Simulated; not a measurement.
## From the elastic tensor of ScS to moduli and sound speeds

Method: DFT PBEsol, scalar-relativistic, plane waves, PAW. Settings: 420 eV plane-wave cutoff, Γ-centred 14×14×14 mesh, Fermi-Dirac smearing of 0.15 eV. No spin polarisation.

It takes space group Fm-3m (No. 225, cubic). Conventional cell: a = 5.151 Å, b = 5.151 Å, c = 5.151 Å, α = 90.00°, β = 90.00°, γ = 90.00°. Around Sc (site symmetry m-3m) lie 6 S at 2.58 Å. S (site symmetry m-3m) has 6 Sc at 2.58 Å as nearest neighbours.

In a metal, frequencies and elastic constants depend on the k mesh and the smearing, soft modes and shear constants most. Spin polarisation was left out, and a magnetic state may lie lower. A semilocal functional can close a gap that the real compound has.

Relaxed-ion constants (GPa, on the Cartesian axes of the calculation):
```
266.2  30.3  30.3   0.0   0.0   0.0
 30.3 266.2  30.3   0.0   0.0   0.0
 30.3  30.3 266.2   0.0   0.0   0.0
  0.0   0.0   0.0  36.3   0.0   0.0
  0.0   0.0   0.0   0.0  36.3   0.0
  0.0   0.0   0.0   0.0   0.0  36.3
```

Density 3.744 g/cm³; 2 atoms in 34.16 Å³.

The values that follow are for a polycrystal of randomly turned grains, by Hill's mean where one number stands. In a crystal this anisotropic the Voigt and Reuss bounds lie far apart, so Hill's mean and the sound speeds and Debye temperature from it are rough.

With S = C⁻¹: B_V = (C11+C22+C33+2(C12+C13+C23))/9, G_V = (C11+C22+C33−C12−C13−C23+3(C44+C55+C66))/15, 1/B_R = S11+S22+S33+2(S12+S13+S23), 15/G_R = 4(S11+S22+S33−S12−S13−S23)+3(S44+S55+S66); Hill is their mean. Then v_l = √((B+4G/3)/ρ), v_t = √(G/ρ), v_m = [(2/v_t³+1/v_l³)/3]^(−1/3) and Θ = (ħ/k_B)·v_m·(6π²n/V)^(1/3) for n atoms in the volume V; E = 9BG/(3B+G), ν = (3B−2G)/(2(3B+G)) and A^U = 5G_V/G_R + B_V/B_R − 6.

| Item | Value |
| --- | --- |
| Bulk modulus, Voigt / Reuss / Hill | 108.9 / 108.9 / 108.9 GPa |
| Shear modulus, Voigt / Reuss / Hill | 69.0 / 50.2 / 59.6 GPa |
| Young's modulus | 151 GPa |
| Poisson ratio | 0.269 |
| Pugh ratio B/G | 1.83 (over 1.75, the rule of thumb for ductile) |
| Universal anisotropy index | 1.87 |
| Longitudinal and transverse sound speeds | 7093 and 3990 m/s |
| Debye temperature from the mean sound speed | 513 K |

Cost: 1 run of about 1.1 core-minutes, on Intel Xeon Platinum 8259CL (Skylake/Cascade Lake) (shared hosts).